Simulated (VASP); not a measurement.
Crystal: CaFeSO.

```
CELL_PARAMETERS angstrom
3.75190 0.00000 0.00000
-1.87595 3.24924 0.00000
0.00000 0.00000 11.34900
ATOMIC_POSITIONS crystal
Fe 0.00126 0.00695 0.44073
Fe 0.99746 0.99979 0.93994
Ca 0.33299 0.66604 0.70849
Ca 0.67121 0.33511 0.20613
O 0.00247 0.00196 0.27673
O 0.99472 0.99454 0.77435
S 0.66440 0.33083 0.52810
S 0.33804 0.67298 0.02763
```

The cell isn't the ideal one: atoms moved at random, drawn with an rms of 0.02 Å.

```yaml
Program: VASP 6.6.1
Task: relaxation of cell and atoms
Functional: PBEsol
Potentials_or_basis: VASP PAW PBE potentials, release 64 (Fe, Ca_sv, O, S)
Cutoff: 520 eV
k_mesh: 7 × 7 × 2
Occupations: gaussian, width 0.05 eV
Spin: collinear spin, ferromagnetic start
Starting_moments: "[4.0, 4.0, 0.0, 0.0, 0.0, 0.0, 0.0, 0.0] μB"
Hubbard_terms: Fe d U = 4 eV
```

At the start: pressure -1.2 GPa; volume 17.29 Å³/atom.

Question: How do energy, volume and symmetry change on relaxing?

Answer: Over 15 steps the energy falls by 5.0 meV/atom and the volume is 16.99 Å³/atom (-1.8 %); space group Cm (No. 8, to 0.05 Å); moment 8.00 μB per cell.

Step by step:
```tsv
step	energy change (eV)	largest force (eV/Å)	pressure (GPa)	volume (Å³)
1	0.0000	0.5100	-1.25	138.35
2	-0.0257	0.2578	0.20	135.67
3	-0.0258	0.2267	0.09	135.86
4	-0.0317	0.0993	0.25	135.60
5	-0.0320	0.1311	0.30	135.52
6	-0.0350	0.1036	-0.05	136.04
7	-0.0354	0.1260	-0.19	136.27
8	-0.0373	0.0840	-0.08	136.08
9	-0.0385	0.0569	0.06	135.85
10	-0.0385	0.0620	0.10	135.79
11	-0.0391	0.0806	-0.06	135.97
12	-0.0391	0.0525	-0.03	135.93
13	-0.0396	0.0301	-0.02	135.94
14	-0.0396	0.0290	-0.02	135.95
15	-0.0398	0.0178	0.02	135.89
```

Final structure:
```
Fe Ca O S
1.0
     3.74700    0.00044   -0.00287
    -1.87452    3.23646    0.01324
    -0.00905    0.04164   11.20502
Fe Ca O S
2 2 2 2
Direct
  0.00446 0.01549 0.44042
  0.99981 0.99975 0.94394
  0.33339 0.66928 0.71034
  0.66671 0.32896 0.20472
  0.99860 0.99188 0.27261
  0.99855 0.99935 0.77695
  0.66763 0.33794 0.52976
  0.33340 0.66554 0.02336
```

Caveat: the PAW data sets were made with another functional, which shifts forces and pressure a little; only a ferromagnetic start was run, and an antiferromagnetic order may lie lower in energy.

Run time: the PBEsol+U cell relaxation behind this (8 atoms in its input) took 47 min of wall time on 4 MPI ranks of Intel Xeon Platinum 8375C (Ice Lake). Launch command: `mpirun -np 4 vasp_std > vasp.out`. The host was shared with other jobs, which can slow a run.
